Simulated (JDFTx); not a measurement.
# NiH2O2 (P-3m1) in JDFTx: reference runs

Reference runs on NiH2O2: the cell as given.

Everything below comes from runs of JDFTx 1.7.0 (patched build). Logs are shortened: lines on timing, memory, paths and dates and some standing lists are left out, and cuts for length are marked. The log counts tension as positive stress, the text compression.

## (1) The structure

It takes space group P-3m1 (No. 164, trigonal). The conventional cell has a = 3.127 Å, b = 3.127 Å, c = 4.606 Å, α = 90.00°, β = 90.00°, γ = 120.00°. Ni (site symmetry -3m) has 6 O at 2.06 Å as nearest neighbours. O (site symmetry 3m) has 1 H at 1.10 Å as nearest neighbours. Around H (site symmetry 3m) lie 1 O at 1.10 Å.

## (2) Single point, PBEsol, collinear spin, ferromagnetic start

NiH2O2.in reads:

```
lattice \
    5.9087956465    -2.9543978232     0.0000000000 \
    0.0000000000     5.1171671357     0.0000000000 \
    0.0000000000     0.0000000000     8.7040785300
coords-type Lattice
ion Ni     0.0000000000     0.0000000000     0.0000000000 1
ion O      0.6666666667     0.3333333333     0.7847000000 1
ion O      0.3333333333     0.6666666667     0.2153000000 1
ion H      0.6666666667     0.3333333333     0.5463000000 1
ion H      0.3333333333     0.6666666667     0.4537000000 1

ion-species pseudo/Ni.upf
ion-species pseudo/O.upf
ion-species pseudo/H.upf
elec-cutoff 49 392
elec-ex-corr gga-PBEsol
kpoint-folding 10 10 6
elec-smearing Fermi 0.0018374661
elec-n-bands 23
spintype z-spin
initial-magnetic-moments Ni 1
elec-initial-magnetization 1 no
electronic-SCF nIterations 100 energyDiffThreshold 1e-09
electronic-minimize nIterations 30 energyDiffThreshold 1e-7
converge-empty-states yes
forces-output-coords Cartesian

dump-name run.$VAR
dump End Ecomponents EigStats BandEigs Kpoints Forces Stress ElecDensity Dtot
```

Potentials or basis: PseudoDojo-SR-PBEsol-0.4.1-standard with smoothed tails.

Launch:

```
$ jdftx -c 1 -i NiH2O2.in -o NiH2O2.out
```

The log of the run:

```text
*************** JDFTx 1.7.0 (patched build) ***************

Input parsed successfully to the following command list (including defaults):
[... the input with its defaults ...]

---------- Setting up symmetries ----------

Found 24 point-group symmetries of the bravais lattice
Found 12 space-group symmetries with basis
Applied RMS atom displacement 3.05129e-10 bohrs to make symmetries exact.

---------- Initializing the Grid ----------
R =
[       5.9088      -2.9544            0  ]
[            0      5.11717            0  ]
[            0            0      8.70408  ]
unit cell volume = 263.179
G =
[    1.06336   0.613932         -0  ]
[          0    1.22786          0  ]
[          0         -0   0.721867  ]
Minimum fftbox size, Smin = [  56  56  80  ]
Chosen fftbox size, S = [  56  56  80  ]

---------- Initializing tighter grid for wavefunction operations ----------
R =
[       5.9088      -2.9544            0  ]
[            0      5.11717            0  ]
[            0            0      8.70408  ]
unit cell volume = 263.179
G =
[    1.06336   0.613932         -0  ]
[          0    1.22786          0  ]
[          0         -0   0.721867  ]
Minimum fftbox size, Smin = [  40  40  56  ]
Chosen fftbox size, S = [  40  40  56  ]

---------- Exchange Correlation functional ----------
Initalized PBEsol GGA exchange.
Initalized PBEsol GGA correlation.

---------- Setting up pseudopotentials ----------
Width of ionic core gaussian charges (only for fluid interactions / plotting) set to 0

Reading pseudopotential file 'pseudo/Ni.upf':
  'Ni' pseudopotential, 'PBESOL' functional
  Generated using ONCVPSP code by D. R. Hamann
  18 valence electrons, 4 orbitals, 6 projectors, 1001 radial grid points, with lMax = 2
    3S    l: 0   occupation:  2.0   eigenvalue: -4.070998
    3P    l: 1   occupation:  6.0   eigenvalue: -2.618562
    3D    l: 2   occupation:  8.0   eigenvalue: -0.327098
    4S    l: 0   occupation:  2.0   eigenvalue: -0.208097
  Core radius for overlap checks: 1.60 bohrs.

Reading pseudopotential file 'pseudo/O.upf':
  'O' pseudopotential, 'PBESOL' functional
  Generated using ONCVPSP code by D. R. Hamann
  6 valence electrons, 2 orbitals, 5 projectors, 936 radial grid points, with lMax = 2
    2S    l: 0   occupation:  2.0   eigenvalue: -0.874950
[... 42 lines left out ...]
	FillingsUpdate:  mu: +0.335536080  nElectrons: 32.000000  magneticMoment: [ Abs: 2.00032  Tot: +1.99997 ]
LCAOMinimize: Iter:  25  F: -197.0197041637917437  |grad|_K:  4.966e-07  alpha:  6.537e-01  linmin: -6.795e-06  cgtest: -6.772e-03
LCAOMinimize: Converged (|Delta F|<1.000000e-06 for 2 iters).

-------- Electronic minimization -----------
Will mix electronic density at each iteration.
	FillingsUpdate:  mu: +0.335536080  nElectrons: 32.000000  magneticMoment: [ Abs: 2.00032  Tot: +1.99997 ]
	FillingsUpdate:  mu: +0.327123602  nElectrons: 32.000000  magneticMoment: [ Abs: 2.00032  Tot: +1.99997 ]
SCF: Cycle:  0   F: -197.139938986015665   dF: -1.202e-01   |Residual|: 2.660e-01   |deigs|: 7.447e-02
	FillingsUpdate:  mu: +0.291737951  nElectrons: 32.000000  magneticMoment: [ Abs: 2.02943  Tot: +1.99987 ]
SCF: Cycle:  1   F: -197.176577990534383   dF: -3.664e-02   |Residual|: 7.241e-02   |deigs|: 3.782e-02
	FillingsUpdate:  mu: +0.290843413  nElectrons: 32.000000  magneticMoment: [ Abs: 2.03708  Tot: +1.99996 ]
SCF: Cycle:  2   F: -197.177111934796841   dF: -5.339e-04   |Residual|: 2.988e-02   |deigs|: 1.976e-03
	FillingsUpdate:  mu: +0.295981281  nElectrons: 32.000000  magneticMoment: [ Abs: 2.03730  Tot: +1.99999 ]
SCF: Cycle:  3   F: -197.177325541938330   dF: -2.136e-04   |Residual|: 1.320e-02   |deigs|: 4.971e-03
	FillingsUpdate:  mu: +0.295072747  nElectrons: 32.000000  magneticMoment: [ Abs: 2.04036  Tot: +1.99999 ]
SCF: Cycle:  4   F: -197.177414185156181   dF: -8.864e-05   |Residual|: 4.325e-03   |deigs|: 1.397e-03
	FillingsUpdate:  mu: +0.294881459  nElectrons: 32.000000  magneticMoment: [ Abs: 2.03759  Tot: +1.99999 ]
SCF: Cycle:  5   F: -197.177416442202059   dF: -2.257e-06   |Residual|: 2.276e-03   |deigs|: 2.564e-04
	FillingsUpdate:  mu: +0.295186280  nElectrons: 32.000000  magneticMoment: [ Abs: 2.03647  Tot: +1.99999 ]
SCF: Cycle:  6   F: -197.177419608628583   dF: -3.166e-06   |Residual|: 9.825e-04   |deigs|: 2.797e-04
	FillingsUpdate:  mu: +0.295325520  nElectrons: 32.000000  magneticMoment: [ Abs: 2.03678  Tot: +1.99999 ]
SCF: Cycle:  7   F: -197.177420120127152   dF: -5.115e-07   |Residual|: 4.337e-04   |deigs|: 1.283e-04
	FillingsUpdate:  mu: +0.295374044  nElectrons: 32.000000  magneticMoment: [ Abs: 2.03681  Tot: +1.99999 ]
SCF: Cycle:  8   F: -197.177420212594484   dF: -9.247e-08   |Residual|: 1.886e-04   |deigs|: 5.475e-05
	FillingsUpdate:  mu: +0.295400067  nElectrons: 32.000000  magneticMoment: [ Abs: 2.03677  Tot: +1.99999 ]
SCF: Cycle:  9   F: -197.177420239204451   dF: -2.661e-08   |Residual|: 8.898e-05   |deigs|: 3.805e-05
	FillingsUpdate:  mu: +0.295415588  nElectrons: 32.000000  magneticMoment: [ Abs: 2.03681  Tot: +1.99999 ]
SCF: Cycle: 10   F: -197.177420246018585   dF: -6.814e-09   |Residual|: 3.546e-05   |deigs|: 3.567e-05
	FillingsUpdate:  mu: +0.295413695  nElectrons: 32.000000  magneticMoment: [ Abs: 2.03678  Tot: +1.99999 ]
SCF: Cycle: 11   F: -197.177420248341093   dF: -2.323e-09   |Residual|: 1.705e-05   |deigs|: 3.259e-05
	FillingsUpdate:  mu: +0.295413287  nElectrons: 32.000000  magneticMoment: [ Abs: 2.03678  Tot: +1.99999 ]
SCF: Cycle: 12   F: -197.177420249031030   dF: -6.899e-10   |Residual|: 8.641e-06   |deigs|: 5.451e-05
	FillingsUpdate:  mu: +0.295413921  nElectrons: 32.000000  magneticMoment: [ Abs: 2.03678  Tot: +1.99999 ]
SCF: Cycle: 13   F: -197.177420249264259   dF: -2.332e-10   |Residual|: 3.607e-06   |deigs|: 3.769e-05
SCF: Converged (|Delta E|<1.000000e-09 for 2 iters).

Setting wave functions to eigenvectors of Hamiltonian
Converging empty states (this may take a while): |deigs|: 2.019e-04

# Stress tensor in Cartesian coordinates [Eh/a0^3]:
[  8.68411e-05            0            0  ]
[            0  8.68411e-05            0  ]
[            0            0    0.0012119  ]

# Ionic positions in lattice coordinates:
ion Ni   0.000000000000000   0.000000000000000   0.000000000000000 1
ion O   0.666666666666667   0.333333333333333   0.784700000000000 1
ion O   0.333333333333333   0.666666666666667   0.215300000000000 1
ion H   0.666666666666667   0.333333333333333   0.546300000000000 1
ion H   0.333333333333333   0.666666666666667   0.453700000000000 1

# Forces in Cartesian coordinates:
force Ni   0.000000000000000   0.000000000000000   0.000000000000000 1
force O  -0.000000000000000   0.000000000000000  -0.067096573872583 1
force O   0.000000000000000  -0.000000000000000   0.067096573872583 1
force H  -0.000000000000000  -0.000000000000000   0.067081376991325 1
force H  -0.000000000000000  -0.000000000000000  -0.067081376991326 1

# Energy components:
   Eewald =     -103.4867202235203081
       EH =       82.2745842685940687
     Eloc =     -220.4600190375317652
      Enl =      -32.0655532209775131
      Exc =      -30.0746731331750254
 Exc_core =        4.5692576086662857
       KE =      102.0657036927163119
-------------------------------------
     Etot =     -197.1774200452279331
       TS =        0.0000002040363390
-------------------------------------
        F =     -197.1774202492642587

IonicMinimize: Iter:   0  F: -197.177420249264259  |grad|_K:  3.464e-02
IonicMinimize: None of the convergence criteria satisfied after 0 iterations.

#--- Lowdin population analysis ---
# oxidation-state Ni +1.130
# magnetic-moments Ni +1.552
# oxidation-state O -0.798 -0.798
# magnetic-moments O +0.219 +0.219
# oxidation-state H +0.327 +0.327
# magnetic-moments H +0.006 +0.006

Dumping 'run.eigStats' ...
	eMin: -3.530750 at state 2 ( [ +0.000000 +0.000000 +0.333333 ] spin 1 )
	HOMO: +0.280324 at state 3 ( [ +0.000000 +0.000000 +0.500000 ] spin 1 )
	mu  : +0.295414
	LUMO: +0.310226 at state 90 ( [ +0.000000 +0.300000 +0.333333 ] spin -1 )
	eMax: +0.843238 at state 104 ( [ +0.100000 +0.100000 +0.000000 ] spin -1 )
	HOMO-LUMO gap: +0.029902
	Optical gap  : +0.043149 at state 90 ( [ +0.000000 +0.300000 +0.333333 ] spin -1 )
Done!
[note: mu as printed may lie anywhere between the filled and the empty levels]
```

It took 12 min on 1 thread of Intel Xeon 6975P-C (Granite Rapids), shared host; peak memory 0.79 GiB.

What came out:

```
Free energy            : -5365.4709 eV
Pressure               : -13.6 GPa
Largest force          : 3.450 eV/Å
Band gap on the k mesh : 0.81 eV, indirect (least direct gap 1.17 eV)
Net moment             : 2.00 μB per cell
Absolute moment        : 2.04 μB per cell
Site moments           : Ni +1.55; O +0.22; H +0.01 μB
Loewdin charges        : Ni +1.13; O -0.80; H +0.33 e
```

Forces in eV/Å, atoms in the order of the input:
```
Ni   0.000  0.000  0.000
O    0.000  0.000 -3.450
O    0.000  0.000  3.450
H    0.000  0.000  3.449
H    0.000  0.000 -3.449
```

Caveat: a cell with one magnetic atom can't hold antiferromagnetic order, which such compounds often take; forces of over 1 eV/Å show positions far from the minimum, so gaps and moduli don't describe the material at rest.
